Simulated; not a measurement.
## VO2, one structure, two calculations

Cell: a COD entry, taken as it stands.

```cif
data_VO2
_symmetry_space_group_name_H-M 'P2_1/c'
_symmetry_Int_Tables_number 14
_cell_length_a 5.3489
_cell_length_b 4.5170
_cell_length_c 5.3750
_cell_angle_alpha 90.000
_cell_angle_beta 115.240
_cell_angle_gamma 90.000
loop_
_atom_site_label
_atom_site_type_symbol
_atom_site_symmetry_multiplicity
_atom_site_Wyckoff_symbol
_atom_site_fract_x
_atom_site_fract_y
_atom_site_fract_z
V V 4 e 0.2420 0.0250 0.2170
O5 O 4 e 0.1000 0.7900 0.9000
O9 O 4 e 0.3900 0.3100 0.1000
```

One atom of each set is listed.

First run. Computed with an electronic-structure code: DFT, PBE, plane waves and PAW, scalar-relativistic, collinear spin, 420 eV cutoff, Γ-centred 6×7×6 k-points, Fermi–Dirac smearing 0.02 eV. Start moments as typed (μB): 1 on each V, none on the rest.

| site | V_zz (10²¹ V/m²) | η | m (μB) |
| --- | --- | --- | --- |
| V | 1.20 | 0.81 | 0.75 |
| O5 | -3.63 | 0.32 | -0.03 |
| O9 | -2.80 | 0.34 | -0.04 |

Second run. The same atoms and settings, except that the mesh is 8×8×8 and the Fermi–Dirac smearing is 0.05 eV.

Question: What does the second run give?

Answer: 

```
site   V_zz     η  change of V_zz  m (μB)
   V   1.13  0.83           -0.07    0.75
  O5  -3.62  0.32           +0.01   -0.03
  O9  -2.77  0.35           +0.03   -0.04
```

The largest change of V_zz is on V, from 1.20 to 1.13. In per cent, |V_zz| changes by -1 to 0 on O (all sites that start above 2).

The calculated pressure of 7 GPa (PBE) comes partly from the unrelaxed atoms: it is 3.5 GPa once they are relaxed in the same cell. The largest force is 1.1 eV/Å, so the atoms aren't at the calculated equilibrium and relaxing them would move these values. Semilocal functionals can leave a metal where correlation in the d or f shell opens a gap in the real compound, and that would change the values at and beside V. All moments are parallel here, as the start or the cell imposes; many such compounds order antiparallel, where fields and spin densities carried over to other atoms largely cancel. The magnetic order is the one that the run reached from its start moments, not necessarily the measured one (the real compound may not order at all).

Cost: 3 timed runs behind this (inputs of 12 atoms) needed 26 s to 5.3 min of wall time each, on 4 threads of AMD EPYC 7B13 (Zen 3). Launch command: `dft run input.yaml --threads 4 --pin off --max-ram 8192MiB --backend cpu --events-out ev --progress --plain --runs-dir out`. The hosts were shared with other jobs. The program was a development build.
